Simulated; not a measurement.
Level of theory: DFT, PBE, scalar-relativistic, collinear spin; plane waves to 420 eV with PAW datasets, 12×12×12 k-mesh, Gaussian smearing of 0.05 eV; PAW files: the program's generated set soft_2.

A compound Ca2XO3 has these computed properties.

| Quantity | Value |
| --- | --- |
| Space group | Immm (No. 71) |
| Conventional cell | a = 3.290 Å, b = 3.830 Å, c = 12.171 Å, α = 90.00°, β = 90.00°, γ = 90.00° |
| Volume | 12.78 Å³/atom |
| Band gap | zero (metallic) |
| Density of states at the Fermi level | 0.12 states/(eV·atom) |
| Magnetic state | non-magnetic (the starting moments died out) |
| Site spin moments | none |
| Bader charges | Ca 1.52; X 0.85; O -1.33, -1.23 e |
| Formation energy from the elements (0 K, uncorrected) | -2.16 eV/atom |
| Bulk modulus (Birch–Murnaghan) | 106 GPa |
| Pressure derivative B0′ | 4.4 |

Sites: Ca on 4j, X on 2d, O on 4j, O on 2a.

Task: Which element is X?
A. Co
B. Ni
C. Ga
D. Cu

Result: D. X is Cu, so the compound is Ca2CuO3.

The chain of runs began from a cell as deposited in COD, expanded in volume.

The starting moments died out; a magnetic state reached from other starts isn't excluded. No antiparallel order was tried, and in such compounds it can hold moments and open a gap where a parallel start collapses.

Run times: 5 of the runs behind this (inputs of 6 atoms) needed 1.8 to 3.2 min of wall time each (median 2.1 min), on 4 threads of Arm Neoverse V2. Launch command: `dft run input.yaml --threads 4 --pin off --max-ram 7168MiB --backend cpu --events-out ev --progress --plain --runs-dir out`. The hosts were shared, so the times are rough. The program was a development build.
